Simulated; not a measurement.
# RhPb under strain

Computed with DFT r2SCAN, scalar-relativistic, plane waves, PAW. Run with 500 eV cutoff, 6×6×8 k-mesh, Gaussian smearing of 0.10 eV, no spin polarisation.

Reference structure (relaxed):

```
CELL_PARAMETERS angstrom
5.70485 0.00000 0.00000
-2.85243 4.94055 0.00000
0.00000 0.00000 4.45926
ATOMIC_POSITIONS crystal
Rh 0.50000 0.00000 0.00000
Rh 0.50000 0.50000 0.00000
Rh 0.00000 0.50000 0.00000
Pb 0.33333 0.66667 0.50000
Pb 0.66667 0.33333 0.50000
Pb 0.00000 0.00000 0.00000
```

Deformation: biaxial strain in the a-b plane, with the length and tilt of c and the atoms relaxed, all within the symmetry that the strain leaves. Energies are extrapolated to zero smearing.

Spin–orbit coupling is left out, which can shift energies with elements as heavy as these.

```
strain (%)  ΔE (meV/atom) a (Å) b (Å) c (Å)
      -6.0          152.5  5.363  5.363  4.658
      -4.0           63.3  5.477  5.477  4.580
      -2.0           14.4  5.591  5.591  4.516
      +0.0            0.0  5.705  5.705  4.459
      +2.0           12.2  5.819  5.819  4.402
      +4.0           45.3  5.933  5.933  4.345
      +6.0           93.5  6.047  6.047  4.281
```

(1) What stiffness (1/V) d²E/dε² at zero strain does a cubic fit over all points give?

(2) How does the free axis c answer a small strain?

## Answers

(1) A cubic fit gives (1/V) d²E/dε² = 523 GPa at zero strain (twice the biaxial modulus).

(2) Between the innermost points its strain is -0.64 times the applied one.

Wall time of the runs with 6 atoms in the input, where recorded: r2SCAN single point, 13 s; r2SCAN cell relaxation (6 runs), 58 to 73 s each. They ran on one thread of Intel Xeon 6975P-C (Granite Rapids). Launch command: `dft run input.yaml --threads 1 --pin off --max-ram 2560MiB --backend cpu --events-out ev --progress --plain --runs-dir out`. The times give a sense of scale, and aren't a controlled comparison. The hosts were shared, so the times are rough. The program was a development build.
